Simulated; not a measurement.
# CuRhO2: relaxation, part 2 of 2

This session takes CuRhO2 and sets out to relax the crystal.

DFT PBE+U+D3(BJ), scalar-relativistic, plane waves, PAW. Earlier steps stand in the parts before.

### 4 Full relaxation

File input.yaml:

```yaml
crystal:
  lattice:
    - [1.5364738852, 0.8870836112, 5.7728258215]
    - [-1.5364738852, 0.8870836112, 5.7728258215]
    - [0.0, -1.7741672225, 5.7728258215]
  atoms:
    - { symbol: Cu, position: [0.0, 0.0, 0.0] }
    - { symbol: Rh, position: [0.5, 0.5, 0.5] }
    - { symbol: O, position: [0.1079141911, 0.1079141911, 0.1079141911] }
    - { symbol: O, position: [0.8920858089, 0.8920858089, 0.8920858089] }
basis:
  ecutwfc: 420
kpoints:
  mp_grid: { grid: [12, 12, 12] }
hamiltonian:
  xc: pbe
  dispersion: d3bj
  hubbard: { sites: [{ species: Cu, l: d, u_eff: 4.0 }] }
scf:
  occupations: { method: gaussian, width: 0.02 }
output:
  forces: true
  stress: true
  eigenvalues: true
  write_density: true
  write_potential: true
  elf: true
  volumetric_format: npy
relax:
  adjacent_minimum: "off"
  f_tol: 0.02
  max_steps: 70
  cell: { stress_tol: 0.1 }
```

Run with:

```sh
dft run input.yaml --threads 2 --pin off --max-ram 5120MiB --backend cpu --events-out ev --progress --plain --runs-dir out
```

Log:

```text
Warning: RAYON_NUM_THREADS=2 ignored (pool sized by the plan → 2); use --threads N
basis.fft_grid_basis auto: the FFT boxes are laid along the combinations [[1, -1, 0], [0, 1, 0], [0, -1, 1]] of the cell's own vectors, 3.073, 6.039 and 3.073 Å long. The dense box has 24×45×24 points. Along the cell's own vectors, as sized, it would have 45×45×45, 3.52 times as many. Of the 12 symmetry operations that the crystal satisfies within crystal.symmetry.tolerance (time reversal apart; of a slab, those that keep its plane) the dense box along the cell's own vectors carries 12, and the one as laid loses 8 of those. basis.fft_grid_basis: typed keeps the cell's own vectors: state it where this run's energies or levels are differenced outside the engine with another run's, or held beside a run that keeps those vectors. Those combinations have planes normal to reciprocal vector 3, as the cell's own vectors have. Each planar average written beside output.write_density, output.write_potential has a row for each plane of the box: 24. The volumetric files lie along those combinations, not along the cell's own vectors: a cube or XSF file states them, and fields.json those of NumPy files.
Cu: projections on atomic orbitals take those of the free atom [Ne] 3s2 3p6 3d10 4s1, of charge +0.00 (hamiltonian.pseudopotentials.projection_atoms); the dataset's partial waves leave at most 2.0e-6 of an orbital's norm unspanned inside its sphere
Rh: projections on atomic orbitals take those of the free atom [Ar 3d10] 4s2 4p6 4d8 5s1, of charge +0.00 (hamiltonian.pseudopotentials.projection_atoms); the dataset's partial waves leave at most 8.9e-6 of an orbital's norm unspanned inside its sphere
O: projections on atomic orbitals take those of the free atom [He] 2s2 2p4, of charge +0.00 (hamiltonian.pseudopotentials.projection_atoms); the dataset's partial waves leave at most 1.9e-8 of an orbital's norm unspanned inside its sphere
[... 10 set-up lines as earlier in the session ...]
Crystal: 4 atoms, lattice volume = 47.210 Å³
Basis set: ecut = 420 eV, 925 PW (Γ), FFT grids on a1−a2, a2, −a2+a3, exchange–correlation on 48×90×48 points (8 copies of the dense FFT grid, shifted against one another)
Bands: 29, of which v1, the nominal top of the filled ones, is band 24 counted from 1 (23 counted from 0)
[... 2 set-up lines as earlier in the session ...]
k-points: 189 of 1728
[... 7 set-up lines as earlier in the session ...]
Initial density: superposition of atomic densities (chi_scale 0.1, normalization cell, long waves of neutral atoms under a Hubbard term (reshape's long-wave potential 0.56 eV rms, cloud 2.08 Å wide))
[... 2 set-up lines as earlier in the session ...]
SCF iter   1: F=—  HF=-14162.250935 eV  |F-HF|=—  |Δ(HF+E_count)|=         —  Δρ=1.48e-1  dr2=8.85e0  ethr=3.10e-3  ⟨swp⟩=5.3  Hψ=19871  notcnv=0
preconditioner: auto → none  [insulator: Δε(μ)=0.054 eV  Ē_g=10.995 eV  σ=0.020 eV  W_gap=0.68  n_scr=16 (ndim 8)  ℏωp=30.6 eV  f_vac=0.001  D(μ)=0.76/eV (n_scr^D=2)  ε∞_Penn≈8.7]
SCF iter   2: F=—  HF=-14171.824736 eV  |F-HF|=—  |Δ(HF+E_count)|=    9.57e0  Δρ=6.96e-1  dr2=2.82e2  ethr=3.10e-3  ⟨swp⟩=3.9  Hψ=13695  notcnv=0  defer=184  recentre
SCF iter   3: F=—  HF=-14161.721197 eV  |F-HF|=—  |Δ(HF+E_count)|=    1.01e1  Δρ=1.22e-1  dr2=4.50e0  ethr=3.10e-3  ⟨swp⟩=3.2  Hψ=14786  notcnv=0  defer=106
SCF iter   4: F=—  HF=-14161.240738 eV  |F-HF|=—  |Δ(HF+E_count)|=   4.80e-1  Δρ=8.72e-2  dr2=1.95e0  ethr=3.10e-3  ⟨swp⟩=2.0  Hψ=7727  notcnv=0  defer=188
SCF iter   5: F=—  HF=-14160.969909 eV  |F-HF|=—  |Δ(HF+E_count)|=   2.71e-1  Δρ=4.54e-2  dr2=2.43e-1  ethr=3.10e-3  ⟨swp⟩=2.0  Hψ=7765  notcnv=0  defer=188
SCF iter   6: F=—  HF=-14161.077316 eV  |F-HF|=—  |Δ(HF+E_count)|=   1.07e-1  Δρ=3.38e-2  dr2=6.11e-1  ethr=5.06e-4  ⟨swp⟩=2.2  Hψ=9849  notcnv=0  defer=189  recentre
SCF iter   7: F=—  HF=-14160.971543 eV  |F-HF|=—  |Δ(HF+E_count)|=   1.06e-1  Δρ=1.92e-2  dr2=5.98e-2  ethr=5.06e-4  ⟨swp⟩=2.0  Hψ=7977  notcnv=0  defer=189
SCF iter   8: F=—  HF=-14160.983904 eV  |F-HF|=—  |Δ(HF+E_count)|=   1.24e-2  Δρ=1.42e-2  dr2=8.03e-2  ethr=1.25e-4  ⟨swp⟩=2.0  Hψ=6488  notcnv=0  defer=189
SCF iter   9: F=—  HF=-14160.983600 eV  |F-HF|=—  |Δ(HF+E_count)|=   3.04e-4  Δρ=1.16e-2  dr2=6.38e-2  ethr=1.25e-4  ⟨swp⟩=2.0  Hψ=5726  notcnv=0  defer=189
SCF iter  10: F=—  HF=-14160.972645 eV  |F-HF|=—  |Δ(HF+E_count)|=   1.10e-2  Δρ=1.42e-3  dr2=5.94e-4  ethr=1.25e-4  ⟨swp⟩=2.2  Hψ=7610  notcnv=0  defer=189
SCF iter  11: F=—  HF=-14160.972615 eV  |F-HF|=—  |Δ(HF+E_count)|=   2.97e-5  Δρ=4.99e-4  dr2=1.29e-4  ethr=1.24e-6  ⟨swp⟩=2.1  Hψ=8983  notcnv=0  defer=189
SCF iter  12: F=—  HF=-14160.972595 eV  |F-HF|=—  |Δ(HF+E_count)|=   1.97e-5  Δρ=2.71e-4  dr2=2.33e-5  ethr=2.69e-7  ⟨swp⟩=2.8  Hψ=8538  notcnv=0  defer=189
SCF iter  13: F=—  HF=-14160.972590 eV  |F-HF|=—  |Δ(HF+E_count)|=   4.83e-6  Δρ=5.09e-5  dr2=8.81e-7  ethr=4.84e-8  ⟨swp⟩=2.1  Hψ=6667  notcnv=0  defer=189
SCF iter  14: F=-14160.972590 eV  HF=-14160.972590 eV  |F-HF|=1.09e-8  |Δ(HF+E_count)|=   7.63e-8  Δρ=1.03e-5  dr2=2.67e-8  ethr=2.08e-10  ⟨swp⟩=12.0  Hψ=39998  notcnv=0
SCF 1 converged in 14 iterations: F = -14160.972590 eV  dr2 = 2.67e-8
relax step   1: F+E_penalty+E_count = -14160.97259020 eV  Δ(F+E_penalty+E_count) = +0.000e0 eV  max|allowed force component| = 6.482e-4 eV/Å  Δτ_max = 0.0000 Å  P = +0.141 GPa  Ω = 47.210 Å³  (14 SCF iters, dr2 threshold 1.00e-7 eV, accepted)
Crystal: 4 atoms, lattice volume = 47.291 Å³
[... 2 set-up lines as earlier in the session ...]
iter 1 solved again at ethr=8.11e-8 eV; its pass at ethr=3.10e-3 eV (dr2=3.89e-5 eV) is discarded
SCF iter   1: F=—  HF=-14160.972540 eV  |F-HF|=—  |Δ(HF+E_count)|=         —  Δρ=7.33e-4  dr2=6.36e-5  ethr=8.11e-8  ⟨swp⟩=3.0  Hψ=29032  notcnv=0
preconditioner: auto → none  [insulator: Δε(μ)=0.848 eV  Ē_g=10.406 eV  σ=0.020 eV  W_gap=1.00  n_scr=16 (ndim 8)  ℏωp=30.5 eV  f_vac=0.035  D(μ)=0.00/eV (n_scr^D=0)  ε∞_Penn≈9.6]
SCF iter   2: F=—  HF=-14160.972539 eV  |F-HF|=—  |Δ(HF+E_count)|=   1.52e-6  Δρ=3.15e-4  dr2=1.39e-5  ethr=8.11e-8  ⟨swp⟩=2.5  Hψ=8751  notcnv=0
SCF iter   3: F=—  HF=-14160.972547 eV  |F-HF|=—  |Δ(HF+E_count)|=   8.32e-6  Δρ=3.21e-4  dr2=3.92e-5  ethr=2.90e-8  ⟨swp⟩=2.0  Hψ=9997  notcnv=0  recentre
SCF iter   4: F=—  HF=-14160.972540 eV  |F-HF|=—  |Δ(HF+E_count)|=   6.93e-6  Δρ=7.05e-5  dr2=5.02e-7  ethr=2.90e-8  ⟨swp⟩=2.1  Hψ=8849  notcnv=0
SCF iter   5: F=-14160.972540 eV  HF=-14160.972540 eV  |F-HF|=2.46e-8  |Δ(HF+E_count)|=   2.73e-7  Δρ=1.48e-5  dr2=5.18e-8  ethr=6.36e-10  ⟨swp⟩=9.0  Hψ=37309  notcnv=0
SCF 2 converged in 5 iterations: F = -14160.972540 eV  dr2 = 5.18e-8
relax step   2: F+E_penalty+E_count = -14160.97254036 eV  Δ(F+E_penalty+E_count) = +4.984e-5 eV  max|allowed force component| = 7.242e-3 eV/Å  Δτ_max = 0.0021 Å  P = -0.036 GPa  Ω = 47.291 Å³  energy of the carried Pulay correction = -3.189e-4 eV  (5 SCF iters, dr2 threshold 3.05e-7 eV, accepted)
Crystal: 4 atoms, lattice volume = 47.304 Å³
iter 1 solved again at ethr=1.74e-8 eV; its pass at ethr=3.10e-3 eV (dr2=8.35e-6 eV) is discarded
SCF iter   1: F=—  HF=-14160.972525 eV  |F-HF|=—  |Δ(HF+E_count)|=         —  Δρ=3.11e-4  dr2=1.28e-5  ethr=1.74e-8  ⟨swp⟩=3.0  Hψ=28345  notcnv=0
preconditioner: auto → none  [insulator: Δε(μ)=0.848 eV  Ē_g=10.405 eV  σ=0.020 eV  W_gap=1.00  n_scr=16 (ndim 8)  ℏωp=30.5 eV  f_vac=0.035  D(μ)=0.00/eV (n_scr^D=0)  ε∞_Penn≈9.6]
SCF iter   2: F=—  HF=-14160.972526 eV  |F-HF|=—  |Δ(HF+E_count)|=   9.11e-7  Δρ=1.64e-4  dr2=7.23e-6  ethr=1.74e-8  ⟨swp⟩=2.1  Hψ=8793  notcnv=0
SCF iter   3: F=—  HF=-14160.972527 eV  |F-HF|=—  |Δ(HF+E_count)|=   6.49e-7  Δρ=1.30e-4  dr2=7.49e-6  ethr=1.51e-8  ⟨swp⟩=2.0  Hψ=8146  notcnv=0
SCF iter   4: F=—  HF=-14160.972526 eV  |F-HF|=—  |Δ(HF+E_count)|=   1.04e-6  Δρ=3.92e-5  dr2=2.56e-7  ethr=1.51e-8  ⟨swp⟩=2.1  Hψ=6812  notcnv=0
SCF iter   5: F=-14160.972526 eV  HF=-14160.972526 eV  |F-HF|=3.42e-8  |Δ(HF+E_count)|=   2.04e-8  Δρ=1.90e-5  dr2=5.58e-8  ethr=2.76e-10  ⟨swp⟩=8.8  Hψ=35524  notcnv=0
SCF 3 converged in 5 iterations: F = -14160.972526 eV  dr2 = 5.58e-8
relax step   3: F+E_penalty+E_count = -14160.97252570 eV  Δ(F+E_penalty+E_count) = +1.466e-5 eV  max|allowed force component| = 6.276e-3 eV/Å  Δτ_max = 0.0007 Å  P = -0.026 GPa  Ω = 47.304 Å³  energy of the carried Pulay correction = -3.703e-4 eV  (5 SCF iters, dr2 threshold 1.32e-7 eV, accepted)
[... 1 set-up line as earlier in the session ...]
iter 1 solved again at ethr=1.25e-7 eV; its pass at ethr=3.10e-3 eV (dr2=6.00e-5 eV) is discarded
SCF iter   1: F=—  HF=-14160.972665 eV  |F-HF|=—  |Δ(HF+E_count)|=         —  Δρ=2.23e-4  dr2=5.91e-7  ethr=1.25e-7  ⟨swp⟩=3.0  Hψ=35719  notcnv=0
SCF iter   2: F=—  HF=-14160.972850 eV  |F-HF|=—  |Δ(HF+E_count)|=   1.85e-4  Δρ=1.14e-4  dr2=2.80e-7  ethr=1.23e-9  ⟨swp⟩=2.0  Hψ=7667  notcnv=0
SCF iter   3: F=—  HF=-14160.972900 eV  |F-HF|=—  |Δ(HF+E_count)|=   4.99e-5  Δρ=6.31e-5  dr2=6.42e-7  ethr=5.84e-10  ⟨swp⟩=2.0  Hψ=10015  notcnv=0  recentre
SCF iter   4: F=—  HF=-14160.972911 eV  |F-HF|=—  |Δ(HF+E_count)|=   1.16e-5  Δρ=4.83e-6  dr2=7.83e-9  ethr=5.84e-10  ⟨swp⟩=2.3  Hψ=8344  notcnv=0
SCF iter   5: F=—  HF=-14160.972911 eV  |F-HF|=—  |Δ(HF+E_count)|=   4.75e-8  Δρ=2.04e-6  dr2=1.02e-9  ethr=1.63e-11  ⟨swp⟩=2.4  Hψ=7971  notcnv=0
SCF iter   6: F=-14160.972911 eV  HF=-14160.972911 eV  |F-HF|=4.98e-10  |Δ(HF+E_count)|=   4.91e-9  Δρ=7.62e-7  dr2=9.72e-11  ethr=1.00e-12  ⟨swp⟩=4.5  Hψ=28085  notcnv=0
SCF 4 converged in 6 iterations: F = -14160.972911 eV  dr2 = 9.72e-11
relax step   4: F+E_penalty+E_count = -14160.97291134 eV  Δ(F+E_penalty+E_count) = -3.856e-4 eV  max|allowed force component| = 6.374e-3 eV/Å  Δτ_max = 0.0000 Å  P = -0.015 GPa  Ω = 47.304 Å³  stress off target by 8.58e-2 GPa  SCF on the basis re-selected at this cell (its energy is not comparable with the rows above)  (6 SCF iters)
basis re-selected at this cell: Δ(F+E_penalty+E_count) = -3.856e-4 eV, ΔP = +0.011 GPa vs the last step (what re-selecting the basis moved, of the pressure what is left beyond the Pulay correction that the steps carried, after the strain that the cell walked since its last selection, with what the two solves' SCF thresholds leave and, on support functions, any second-order correction that the steps lacked; it is no measure of the basis error at this ecutwfc). This SCF's stress stands 8.58e-2 GPa from its target on what of the cell is left free (relax.cell.stress_tol is 1.00e-1 GPa) and its largest allowed force component is 6.37e-3 eV/Å (relax.f_tol is 2.00e-2 eV/Å): within both
SCF converged after 6 iterations
Free energy (F): -14160.972911 eV
Harris-Foulkes:  -14160.972911 eV  (|F-HF|=4.98e-10)
Internal energy: -14160.972911 eV  (E = F + TS)
E sigma→0 (E₀):  -14160.972911 eV
Fermi energy:    12.497129 eV
--- Per-component energies (eV) ---
  E_band       = -662.959749
  E_kinetic    = 1221.201683
  E_local      = -7521.955965  (includes V_loc(G=0)·N_el)
  E_nonlocal   = 851.977936
  E_hartree    = 3094.763475
  E_xc         = -454.895296
  E_vxc        = -576.960302  (∫ρ·V_xc dr)
  E_hubbard    = 0.492441  (on-site DFT+U / exact-exchange correction)
  E_vhub       = -18.473593  (the Hubbard potential's part of the band-sum identity)
  E_paw        = -5573.753742  (= ΣΔE_a)
  E_vpaw       = -808.282948  (= ΣTr[D̂ρ^β])
  E_aug_tail   = 0.006209  (compensation charges beyond the density's cutoff)
  E_ewald      = -5777.721964
  E_disp       = -1.087689  (pairwise vdW)
  E_smearing   = -0.000000  (= −TS)
  E_closure    = -0.000000  (closes the sum)
  Σ components = -14160.972911   (vs F -14160.972911, Δ=0.00e0)
--- Forces (eV/Å), atoms counted from 1 ---
  atom   1  Cu     0.00000000     0.00000000     0.00000000
  atom   2  Rh     0.00000000     0.00000000    -0.00000000
  atom   3  O      0.00000000     0.00000000    -0.00637448
  atom   4  O     -0.00000000    -0.00000000     0.00637448
  max |Σ_I F_I| component: 1.58e-29 eV/Å
--- Stress (GPa, compression-positive) ---
        0.020731      -0.000000      -0.000000
       -0.000000       0.020731       0.000000
       -0.000000       0.000000      -0.085778
  P = ⅓ Tr σ = -0.0148 GPa (-0.148 kbar)
--- Band table (eV; the first three rows and the last of 189) ---
  k-point 0: bands = ["-98.9076", "-66.4030", "-56.3998", "-56.2663", "-56.2663", "-34.2977", "-34.2977", "-34.2004", "-7.8833", "-6.4608", "4.0844", "5.4724", "5.4724", "8.1220", "8.1791", "8.8658", "8.8658", "9.1578", "9.1578", "9.1776", "9.1776", "10.5587", "10.5587", "11.4812", "14.1229", "15.1082", "15.1082", "18.8826", "20.3025"]
  k-point 1: bands = ["-98.9076", "-66.4020", "-56.3997", "-56.2668", "-56.2664", "-34.3093", "-34.3004", "-34.1984", "-7.8200", "-6.4873", "4.1793", "5.4102", "5.5351", "8.0769", "8.2749", "8.7762", "8.8133", "8.9567", "8.9576", "9.1789", "9.2364", "10.7210", "10.8014", "11.5057", "14.2363", "14.9042", "15.0549", "19.1815", "20.4497"]
  k-point 2: bands = ["-98.9074", "-66.3994", "-56.3996", "-56.2682", "-56.2668", "-34.3408", "-34.3075", "-34.1932", "-7.6446", "-6.5588", "4.4454", "5.3029", "5.7049", "7.5744", "8.3510", "8.3951", "8.6540", "8.9879", "9.0122", "9.2501", "9.2913", "10.9373", "11.2321", "11.5827", "14.3281", "14.6532", "14.9269", "19.8622", "20.8776"]
  k-point 188: bands = ["-98.9076", "-66.4025", "-56.3998", "-56.2663", "-56.2663", "-34.2977", "-34.2977", "-34.2006", "-7.7397", "-6.6642", "5.0519", "5.5815", "5.5815", "6.4995", "8.1264", "8.1264", "8.2020", "8.8746", "8.8746", "10.3069", "10.3069", "10.5232", "10.5232", "12.0442", "14.8852", "14.8852", "15.2191", "17.1468", "20.9940"]
Occupation matrices written to <dir>
--- Relaxed structure (3 steps of the walk, 3 accepted, 1 SCFs on fresh bases) ---
  F+E_penalty+E_count = -14160.97291134 eV   max|allowed force component| = 6.374e-3 eV/Å   (the final SCF, on the basis selected at the relaxed cell)
  cell:  # Å, volume = 47.3041 Å³
    - [1.539649196000794, 0.8889168777520186, 5.760562829583047]
    - [-1.539649196000794, 0.8889168777520186, 5.760562829583047]
    - [-6.26040198197194e-34, -1.7778337555539305, 5.760562829575348]
  atoms:
    - { symbol: Cu, position: [-9.390567167814771e-21, -9.390567167814824e-21, -9.39056716749458e-21] }
    - { symbol: Rh, position: [0.4999999999999999, 0.4999999999999999, 0.5] }
    - { symbol: O, position: [0.10807853587995474, 0.10807853587995474, 0.10807853587995477] }
    - { symbol: O, position: [0.891921464120045, 0.891921464120045, 0.8919214641200452] }
```

Run time: 30 s. Hardware: 2 threads of AMD EPYC 7R43 (Zen 3), shared host; peak memory 0.71 GiB.

Relaxation path:

```
step  E - E(step 1) (eV/cell)  largest force component (eV/Å)  pressure (GPa)  volume (Å³)
   1                   0.0000                          0.0006            0.14        47.21
   2                   0.0000                          0.0072           -0.04        47.29
   3                   0.0001                          0.0063           -0.03        47.30
   4                  -0.0003                          0.0064           -0.01        47.30
```

Step 1 is the start. Step 4 repeats the geometry before it on a plane-wave basis chosen anew for that cell, so its energy need not be comparable with the rows above.

Lengths and angles in the start's conventional setting:

|  | before | after | change |
| --- | --- | --- | --- |
| a (Å) | 3.073 | 3.079 | +0.2 % |
| b (Å) | 3.073 | 3.079 | +0.2 % |
| c (Å) | 17.318 | 17.282 | -0.2 % |
| volume (Å³/atom) | 11.80 | 11.83 | +0.2 % |
| shortest distance (Å) | 1.869 | 1.868 | -0.1 % |
| space group (0.01 Å) | R-3m | R-3m | same |

The run keeps the 12 symmetry operations of the start, so it could not have lowered the symmetry.

Axes a, b and c in the maps are those of this run's conventional cell (a, b, c = 3.079, 3.079, 17.282 Å).

Density in a lattice plane of the grid's cell (edges 3.08 and 17.28 Å, at 0.000 of the third edge), which holds Cu and Rh and O.

Ten even steps from ' ' (0.03 e/Å³) to '@' (70.38 e/Å³):
```
            
..          
            
            
            
            
            
            
            
::..      ..
            
            
            
            
            
            
            
..          
            
@@..      ..
```
Columns run along the first of these edges and rows up along the second, over one cell in 6 and 20 even steps from the bottom left corner. Atoms in the plane (fractional): Cu at (0.00, 0.00), Rh at (1.00, 0.50), O at (0.00, 0.11), O at (0.00, 0.89).

ELF in the same plane.

Ten even steps from ' ' (0.01) to '@' (0.93):
```
::....  ....
--%%--  --%%
##==..++..==
    ..::..  
    ::==::  
    ......  
  ..........
    ..::..  
**::::++::::
%%##::  ::##
**::::++::::
    ..::..  
  ..........
    ......  
    ::==::  
    ..::..  
##==..++..==
--%%--  --%%
::....  ....
@@--......--
```
Columns run along the first of these edges and rows up along the second, over one cell in 6 and 20 even steps from the bottom left corner. Atoms in the plane (fractional): Cu at (0.00, 0.00), Rh at (1.00, 0.50), O at (0.00, 0.11), O at (0.00, 0.89).

Both are smooth fields of the valence electrons: close to the nuclei they are not physical.

Outside the cores ELF peaks at 0.86 in the shell around O, 0.6 Å from O; 0.85 on the O–Rh line, 0.7 Å from O.

### 5 Changed: ecutrho_ratio 12, hubbard.sites [{species: Rh, l: d, u_eff: 8.0}], hubbard.double_counting fll, chi_scale 0.0

File input.yaml:

```yaml
crystal:
  lattice:
    - [1.539649196, 0.8889168778, 5.7605628296]
    - [-1.539649196, 0.8889168778, 5.7605628296]
    - [0.0, -1.7778337556, 5.7605628296]
  atoms:
    - { symbol: Cu, position: [0.0, 0.0, 0.0] }
    - { symbol: Rh, position: [0.5, 0.5, 0.5] }
    - { symbol: O, position: [0.1080785359, 0.1080785359, 0.1080785359] }
    - { symbol: O, position: [0.8919214641, 0.8919214641, 0.8919214641] }
basis:
  ecutwfc: 420
  ecutrho_ratio: 12
kpoints:
  mp_grid: { grid: [12, 12, 12] }
hamiltonian:
  xc: pbe
  dispersion: d3bj
  hubbard: { sites: [{ species: Rh, l: d, u_eff: 8.0 }], double_counting: fll }
scf:
  occupations: { method: gaussian, width: 0.02 }
  initial_density: { chi_scale: 0.0 }
output:
  forces: true
  eigenvalues: true
  stress: true
```

Run with:

```sh
dft run input.yaml --threads 2 --pin off --max-ram 5120MiB --backend cpu --events-out ev --progress --plain --runs-dir out
```

Log (excerpt; [...] marks lines left out):

```text
Warning: RAYON_NUM_THREADS=2 ignored (pool sized by the plan → 2); use --threads N
[...]
Cu: projections on atomic orbitals take those of the free atom [Ne] 3s2 3p6 3d10 4s1, of charge +0.00 (hamiltonian.pseudopotentials.projection_atoms); the dataset's partial waves leave at most 2.0e-6 of an orbital's norm unspanned inside its sphere
Rh: projections on atomic orbitals take those of the free atom [Ar 3d10] 4s2 4p6 4d8 5s1, of charge +0.00 (hamiltonian.pseudopotentials.projection_atoms); the dataset's partial waves leave at most 8.9e-6 of an orbital's norm unspanned inside its sphere
O: projections on atomic orbitals take those of the free atom [He] 2s2 2p4, of charge +0.00 (hamiltonian.pseudopotentials.projection_atoms); the dataset's partial waves leave at most 1.9e-8 of an orbital's norm unspanned inside its sphere
[...]
[... 1 set-up line as earlier in the session ...]
[...]
k-points: 189 of 1728
[...]
SCF iter   1: F=—  HF=-14159.602163 eV  |F-HF|=—  |Δ(HF+E_count)|=         —  Δρ=5.35e-1  dr2=1.56e2  ethr=3.10e-3  ⟨swp⟩=5.0  Hψ=19511  notcnv=0
[...]
SCF iter  14: F=-14157.473168 eV  HF=-14157.473168 eV  |F-HF|=1.78e-8  |Δ(HF+E_count)|=   4.57e-9  Δρ=6.22e-6  dr2=2.31e-8  ethr=2.08e-10  ⟨swp⟩=9.8  Hψ=23068  notcnv=0
[...]
SCF converged after 14 iterations
Free energy (F): -14157.473168 eV
[...]
E sigma→0 (E₀):  -14157.473168 eV
Fermi energy:    12.612484 eV
[...]
--- Forces (eV/Å), atoms counted from 1 ---
  atom   1  Cu    -0.00000000     0.00000000     0.00000000
  atom   2  Rh     0.00000000     0.00000000    -0.00000000
  atom   3  O     -0.00000000     0.00000000    -0.82028216
  atom   4  O      0.00000000    -0.00000000     0.82028216
[...]
--- Stress (GPa, compression-positive) ---
        2.405450      -0.000000      -0.000000
       -0.000000       2.405450      -0.000000
       -0.000000      -0.000000      -3.108349
  P = ⅓ Tr σ = 0.5675 GPa (5.675 kbar)
--- Band table (eV; the first three rows and the last of 189) ---
[...]
Occupation matrices written to <dir>
```

Wall time 9.5 s (2 threads of AMD EPYC 7R43 (Zen 3), shared host); peak memory 0.77 GiB.

| run | ending | energy change | pressure (GPa) | gap (eV) | force (eV/Å) | cycles | time |
| --- | --- | --- | --- | --- | --- | --- | --- |
| step 4 | converged | 0 | 0.0 | 0.85 | 0.01 | - | 30 s |
| variant | converged | +874.9 meV/atom (U changed: no physical gain or loss) | 0.6 | 1.51 | 0.82 | 14 | 9.5 s |

Changing the numerical grids, Hubbard U and start moves the energy by +874.9 meV/atom, and the pressure goes from 0.0 to 0.6 GPa, the gap on the mesh goes from 0.85 to 1.51 eV and the largest force goes from 0.01 to 0.82 eV/Å. The U term adds an energy of its own, so the shift says nothing about which run is better.

### 6 Summary of results

This closing draws on all 2 parts. Changes of volume or cell count from the first structure of part 1.

| quantity | value |
| --- | --- |
| relaxed cell (conventional) | a = 3.079 Å, b = 3.079 Å, c = 17.282 Å, α = 90.00°, β = 90.00°, γ = 120.00° |
| space group (0.01 Å) | R-3m (No. 166) |
| volume | 11.83 Å³/atom |
| step 5, run with ecutrho_ratio 12, hubbard.sites [{species: Rh, l: d, u_eff: 8.0}], hubbard.double_counting fll, chi_scale 0.0 (against step 4) | +874.9 meV/atom; the pressure goes from 0.0 to 0.6 GPa; the gap on the mesh goes from 0.85 to 1.51 eV |

**Reading.** The relaxed volume is 1.0 % larger than at the start.
